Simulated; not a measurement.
**Equation of state of LiPd from a dense series**

```yaml
crystal:
  lattice:
    - [2.76700, 0.00000, 0.00000]
    - [-1.38350, 2.39629, 0.00000]
    - [0.00000, 0.00000, 4.14900]
  atoms:
    - { symbol: Li, position: [0.66667, 0.33333, 0.00000] }
    - { symbol: Pd, position: [0.00000, 0.00000, 0.50000] }
```

Atom numbers follow the list: Li1, Pd2.

The cell is COD entry 1540314, as deposited and not checked against the literature; nothing was relaxed.

Spin polarisation is left out, and whether a magnetic state lies lower isn't shown here.

All numbers below come from DFT, PBEsol, all-electron LAPW, scalar-relativistic.

The runs use a Γ-centred 14×14×8 k mesh, Fermi–Dirac smearing of 0.05 eV, basis error target 0.25 meV/atom, no spin polarisation.

The cell is scaled evenly. Fractional coordinates are held (clamped ions).

```tsv
V (Å³/atom)	P (GPa)
12.930	4.23
13.480	-0.11
13.617	-1.04
13.755	-1.92
13.893	-2.74
14.030	-3.52
14.305	-4.94
14.580	-6.20
```

(1) Fit a third-order Birch–Murnaghan curve to the pressures.

(2) Predict the pressure at the withheld volume, 13.205 Å³/atom.

## Answers

(1) P = (3B0/2)(y^(7/2) − y^(5/2))[1 + (3/4)(B0′ − 4)(y − 1)] with y = (V0/V)^(2/3) fits within 0.01 GPa for V0 = 13.464 Å³/atom, B0 = 94.5 GPa and B0′ = 4.89.

(2) There y = 1.0131, so the fit gives 1.93 GPa; the run gave 1.93 GPa.

Time and hardware: 9 timed runs behind this (inputs of 2 atoms) took 40 to 53 s of wall time each (median 42 s), on one thread of Arm Neoverse V1. Launch command: `dft run input.yaml --threads 1 --pin off --max-ram 3072MiB --backend cpu --events-out ev --progress --plain --runs-dir out`. The hosts were shared, and the program was a development build.
